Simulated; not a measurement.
Input and command of a plane-wave DFT calculation:

```yaml
crystal:
  lattice:
    - [1.4957615863, 0.8635783545, 5.2288598554]
    - [-1.4957615863, 0.8635783545, 5.2288598554]
    - [0.0, -1.727156709, 5.2288598554]
  atoms:
    - { symbol: Na, position: [0.5, 0.5, 0.5] }
    - { symbol: Ni, position: [0.0, 0.0, 0.0], spin: 2.0 }
    - { symbol: O, position: [0.270077832, 0.270077832, 0.270077832] }
    - { symbol: O, position: [0.729922168, 0.729922168, 0.729922168] }
basis:
  ecutwfc: 500
kpoints:
  mp_grid: { grid: [18, 18, 18] }
  band_path:
    path:
      - [[0.0, 0.0, 0.0], [0.5, 0.5, 0.5], [0.81514896, 0.18485104, 0.5]]
      - [[0.5, -0.18485104, 0.18485104], [0.5, 0.0, 0.0], [0.0, 0.0, 0.0], [0.34242552, -0.34242552, 0.0]]
      - [[0.65757448, 0.0, 0.34242552], [0.5, 0.0, 0.5], [0.0, 0.0, 0.0]]
    npoints: 14
hamiltonian:
  xc: r2scan
scf:
  occupations: { method: gaussian, width: 0.1 }
  n_extra_bands: 10
output:
  forces: true
  stress: true
  eigenvalues: true
  populations: true
  dos: { projected: true, de: 0.02, nscf_kmesh: { grid: [27, 27, 27] } }
  bader: true
  write_density: true
  write_potential: true
  elf: true
  volumetric_format: npy
magnetization:
  spin_polarized: true
```

```bash
dft run input.yaml --threads 1 --pin off --max-ram 2560MiB --backend cpu --events-out ev --progress --plain --runs-dir out
```

Processor: Arm Neoverse V2, 1 thread, on a host shared with other jobs.

Task: Estimate time, memory and problem size.

Result: About 7.9 min on 1 thread of Arm Neoverse V2, with other jobs on the host, peak memory 2.4 GiB. It solves 30 bands at 580 k points (the mesh reduced by the symmetry that the task leaves, which can be less than the crystal's) with about 1051 plane waves, in 18 SCF iterations.
